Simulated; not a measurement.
All cells below were computed with r2SCAN (plane-wave PAW, no spin polarisation, atoms fixed as given).

Problem. Which of them gave these results: no gap, pressure 0.7 GPa, largest force 0.00 eV/Å, largest positive Bader charge +1.48 e?
A.
MgF2 (500 eV, 6×6×8 mesh on the cell that ran, as a rule the primitive one, fermi-dirac 0.1 eV)
```cif
data_structure
_symmetry_space_group_name_H-M 'P4_2/mnm'
_symmetry_Int_Tables_number 136
_cell_length_a 4.6664
_cell_length_b 4.6664
_cell_length_c 3.0793
_cell_angle_alpha 90.000
_cell_angle_beta 90.000
_cell_angle_gamma 90.000
_cell_volume 67.05
loop_
_atom_site_label
_atom_site_type_symbol
_atom_site_symmetry_multiplicity
_atom_site_Wyckoff_symbol
_atom_site_fract_x
_atom_site_fract_y
_atom_site_fract_z
_atom_site_occupancy
Mg1 Mg 2 a 0.00000 0.00000 0.00000 1
F1 F 4 f 0.30300 0.30300 0.00000 1
```
B.
TaP (500 eV, 10×10×10 mesh on the cell that ran, as a rule the primitive one, gaussian 0.0562 eV)
```cif
data_structure
_symmetry_space_group_name_H-M 'I4_1/amd:1'
_symmetry_Int_Tables_number 141
_cell_length_a 3.3753
_cell_length_b 3.3753
_cell_length_c 11.5451
_cell_angle_alpha 90.000
_cell_angle_beta 90.000
_cell_angle_gamma 90.000
_cell_volume 131.53
loop_
_atom_site_label
_atom_site_type_symbol
_atom_site_symmetry_multiplicity
_atom_site_Wyckoff_symbol
_atom_site_fract_x
_atom_site_fract_y
_atom_site_fract_z
_atom_site_occupancy
Ta1 Ta 4 a 0.00000 0.00000 0.00000 1
P1 P 4 b 0.50000 0.50000 0.00000 1
```
C.
Sc3InN (500 eV, 6×6×6 mesh on the cell that ran, as a rule the primitive one, gaussian 0.0226 eV)
Space group Pm-3m (No. 221). a = 4.446 Å, b = 4.446 Å, c = 4.446 Å, α = 90.00°, β = 90.00°, γ = 90.00°
```
atom  site  symmetry       x       y       z
  In    1a      m-3m  0.0000  0.0000  0.0000
   N    1b      m-3m  0.5000  0.5000  0.5000
  Sc    3c    4/mm.m  0.5000  0.5000  0.0000
```

Solution. C. The others gave MgF2: gap 7.86 eV, -3.0 GPa; TaP: no gap, 7.9 GPa.

Origins: Sc3InN, a database entry at a rescaled volume; MgF2, a database entry at a rescaled volume; TaP, a database entry at a rescaled volume. Caveats for one or more cells: many states at the Fermi level without spin polarisation, so a magnetic state may lie lower.

Cost: 3 timed runs behind this (inputs of 4 to 6 atoms) took 29 to 79 s of wall time each, on one thread (processor not recorded). The program was a development build.
